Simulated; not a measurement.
# SiO2 (Cristobalite low): a single-point run

Aim: the field gradients at the nuclei of SiO2 (Cristobalite low), from a sound single-point run.

Computed with an electronic-structure code (DFT, PBE, plane-wave PAW, default files, scalar-relativistic, frozen cores, unless a step's input says otherwise).

## (1) The starting structure

Symmetry: P4_12_12, No. 92, tetragonal system. Conventional cell: a = 4.964 Å, b = 4.964 Å, c = 6.920 Å, α = 90.00°, β = 90.00°, γ = 90.00°. Si (site symmetry 2) has 4 O at 1.59 Å as nearest neighbours. O (site symmetry 1) has 2 Si at 1.59 Å as nearest neighbours.

Structure file:

```cif
data_structure
_symmetry_space_group_name_H-M 'P4_12_12'
_symmetry_Int_Tables_number 92
_cell_length_a 4.9640
_cell_length_b 4.9640
_cell_length_c 6.9200
_cell_angle_alpha 90.000
_cell_angle_beta 90.000
_cell_angle_gamma 90.000
_cell_volume 170.52
loop_
_atom_site_label
_atom_site_type_symbol
_atom_site_symmetry_multiplicity
_atom_site_Wyckoff_symbol
_atom_site_fract_x
_atom_site_fract_y
_atom_site_fract_z
_atom_site_occupancy
Si1 Si 4 a 0.30000 0.30000 0.00000 1
O1 O 8 b 0.24500 0.10000 0.17500 1
```

## (2) The calculation

File input.yaml:

```yaml
crystal:
  lattice:
    - [4.964, 0.0, 0.0]
    - [0.0, 4.964, 0.0]
    - [0.0, 0.0, 6.92]
  atoms:
    - { symbol: Si, position: [0.3, 0.3, 0.0] }
    - { symbol: Si, position: [0.2, 0.8, 0.25] }
    - { symbol: Si, position: [0.7, 0.7, 0.5] }
    - { symbol: Si, position: [0.8, 0.2, 0.75] }
    - { symbol: O, position: [0.245, 0.1, 0.175] }
    - { symbol: O, position: [0.4, 0.745, 0.425] }
    - { symbol: O, position: [0.755, 0.9, 0.675] }
    - { symbol: O, position: [0.6, 0.255, 0.925] }
    - { symbol: O, position: [0.745, 0.4, 0.575] }
    - { symbol: O, position: [0.9, 0.755, 0.325] }
    - { symbol: O, position: [0.255, 0.6, 0.075] }
    - { symbol: O, position: [0.1, 0.245, 0.825] }
kpoints:
  mp_grid: { grid: [5, 5, 4] }
scf:
  occupations: { method: fermi_dirac, width: 0.02 }
  max_iter: 100
hamiltonian:
  xc: pbe
  pseudopotentials: { kind: paw, frozen_core: stored }
output:
  forces: true
  stress: true
  populations: true
  efg: { quadrupole_moments_barn: { O: -0.02558 } }
basis:
  ecutrho_ratio: 1
```

On the command line:

```
$ dft run input.yaml --threads 1 --pin off --max-ram 3072MiB --backend cpu --events-out ev --progress --plain --runs-dir out
```

**Question.** How will this run end, and is anything wrong with its input?

The program finished normally, with warnings (cutoff below recommended). Its log warns: «basis.ecutrho_ratio = 1 (ecutrho = 420 eV) is below the records' recommended 1680 eV»

In the input, basis.ecutrho_ratio is 1. The grid or cutoff for the density and potential is too coarse for the wavefunction basis: a density holds Fourier components up to twice the waves' wavevector.

Run again and compare: delete basis.ecutrho_ratio (the default then holds).

Of two timed runs behind this (inputs of 12 atoms), the shorter took 7.7 s of wall time and the longer 8.1 s, on one thread of AMD EPYC 9R14 (Zen 4). The hosts were shared, and the program was a development build.
